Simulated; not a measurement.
The system is EuAl4.

```
CELL_PARAMETERS angstrom
-2.16794 2.16794 5.59596
2.16794 -2.16794 5.59596
2.16794 2.16794 -5.59596
ATOMIC_POSITIONS crystal
Eu 0.00000 0.00000 0.00000
Al 0.38578 0.38578 0.00000
Al 0.61422 0.61422 0.00000
Al 0.25000 0.75000 0.50000
Al 0.75000 0.25000 0.50000
```

The cell is a database's computed one.

Base run:

* Program: an electronic-structure code
* Functional: PBEsol
* Potentials or basis: built-in PAW
* Cutoff: 420 eV
* Density cutoff: 1680 eV
* k mesh: 9 × 9 × 9
* Occupations: fermi-dirac, width 0.05 eV
* Spin: collinear spin, ferromagnetic start
* Starting moments: [7.0, 0.0, 0.0, 0.0, 0.0] μB

Its results: band gap on the k mesh none (metal or under the smearing width); pressure -1.6 GPa; net moment 6.95 μB per cell; site moments Eu +6.76; Al -0.01 μB; largest force 0.149 eV/Å.

Question: The run is repeated on the same cell with these changes: functional from PBEsol to LDA. What comes out?

Answer: Band gap on the k mesh none (metal or under the smearing width); pressure -3.4 GPa; net moment 6.94 μB per cell; site moments Eu +6.76; Al -0.01 μB; largest force 0.122 eV/Å.

LDA binds more tightly than PBEsol, so the same cell stands under less pressure.

Caveats: spin-orbit coupling is left out, which moves the levels of the heavy elements; without U or exact exchange the f levels are misplaced, which can close gaps and shift moments and volumes; the PAW data sets come from PBE, with cores solved anew for the run's functional, which leaves a small shift of forces and pressure; the density of states is complete only up to the lowest level of the last band computed.

Not every run made on this cell is shown here.

Time and hardware: of two timed runs behind this (inputs of 5 atoms), the shorter took 49 s of wall time and the longer 53 s, on 2 threads of Arm Neoverse V2. Launch command: `dft run input.yaml --threads 2 --pin off --max-ram 5632MiB --backend cpu --events-out ev --progress --plain --runs-dir out`. The hosts were shared, and the program was a development build.
